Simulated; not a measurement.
**Pt: how the settings move a single-point run**

Question: which choices in the input matter for Pt?

The COD entry's cell or inner coordinates are ideal or old and differ from later refinements, so a difference from it is no clean test against experiment.

Method: reference: DFT, PBE, all-electron LAPW, scalar-relativistic.

**1. The structure to begin with**

Symmetry: Fm-3m, No. 225, cubic system. Conventional cell: a = 3.916 Å, b = 3.916 Å, c = 3.916 Å, α = 90.00°, β = 90.00°, γ = 90.00°. Pt (site symmetry m-3m) has 12 Pt at 2.77 Å as nearest neighbours.

Coordinates:

```
Pt
1.0
     0.00000    1.95790    1.95790
     1.95790    0.00000    1.95790
     1.95790    1.95790    0.00000
Pt
1
Direct
  0.00000 0.00000 0.00000
```

**2. Baseline**

input.yaml

```yaml
crystal:
  lattice:
    - [0.0, 1.9579, 1.9579]
    - [1.9579, 0.0, 1.9579]
    - [1.9579, 1.9579, 0.0]
  atoms:
    - { symbol: Pt, position: [0.0, 0.0, 0.0] }
kpoints:
  mp_grid: { grid: [18, 18, 18] }
  band_path:
    path:
      - [0.0, 0.0, 0.0]
      - [0.5, 0.0, 0.5]
      - [0.625, 0.25, 0.625]
      - [0.375, 0.375, 0.75]
      - [0.0, 0.0, 0.0]
      - [0.5, 0.5, 0.5]
      - [0.5, 0.25, 0.75]
      - [0.5, 0.0, 0.5]
    npoints: 8
scf:
  occupations: { method: fermi_dirac, width: 0.03 }
hamiltonian:
  xc: pbe
  pseudopotentials: { kind: all_electron, lapw: { basis_error: 0.00025 } }
output:
  forces: true
  stress: true
  eigenvalues: true
  populations: true
  dos: { projected: true, de: 0.2, e_range: [-14, 8] }
```

Run with:

```bash
dft run input.yaml --threads 1 --pin off --max-ram 2048MiB --backend cpu --events-out ev --progress --plain --runs-dir out
```

**3. Changing settings: xc r2scan**

Changes to input.yaml since step 2:

```diff
@@ -23,3 +23,3 @@
 hamiltonian:
-  xc: pbe
+  xc: r2scan
   pseudopotentials: { kind: all_electron, lapw: { basis_error: 0.00025 } }
@@ -30,2 +30 @@
   populations: true
-  dos: { projected: true, de: 0.2, e_range: [-14, 8] }
```

Q: Predict the outcome of this session. Wanted: for each run, ending; energy change; pressure; gap; force.

The runs gave:

```
         run     ending   energy change  pressure (GPa)  gap (eV)  force (eV/Å)  cycles  time
   reference  converged               -            11.4      0.00          0.00       8  28 s
1: xc r2scan  converged  not comparable             5.4      0.00          0.00       9  23 s
```

Times don't compare one to one where runs were asked for different outputs or read a saved state (see the inputs); cycles may leave out searches for a lower state.

Residual by cycle in the longest SCF loop of each run; runs are numbered as in the table. The quantity is the density residual dr2, in eV.

```
cycle  reference    run 1
    1      0.072   0.0419
    2    0.00694  0.00548
    3    0.00658  0.00436
    4    0.00295  0.00155
    5     7.0e-4   3.9e-4
    6     1.9e-5   8.2e-6
    7     5.9e-7   8.1e-7
    8     2.6e-8   8.4e-8
    9          -   5.4e-9
```

A change of functional puts the total energy on another scale; the pressure goes from 11.4 to 5.4 GPa. At this fixed cell a lower pressure means that this functional prefers a smaller volume than the reference.

Cost: of two timed runs behind this, the shorter needed 23 s of wall time and the longer 28 s, on one thread (processor not recorded). The program was a development build.
